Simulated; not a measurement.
**WO3 with Ta replacing W: what each run costs**

WO3 with Ta replacing W, cell charge -1. Cell: 32 atoms, space group P1, a = 9.290 Å, b = 9.230 Å, c = 7.434 Å, α = 66.75°, β = 67.84°, γ = 47.33°.

All runs are DFT with the program on 1 thread of Arm Neoverse N1 (aarch64; 8 cores open to the job, memory cap 3.0 GiB, no GPU), a shared host.

Question: Rank the runs by wall time, shortest first.
A. single point, PBE, 420 eV, 3×3×3 k-points, smearing 0.01 eV
B. single point at relaxed positions, r2SCAN, 500 eV, 3×3×3 k-points, smearing 0.01 eV
C. relaxation of the ions, PBE, 420 eV, 3×3×3 k-points, smearing 0.01 eV

Answer: A (5.9 min, 1.2 GiB), B (12 min, 2.1 GiB), C (30 min, 1.3 GiB).
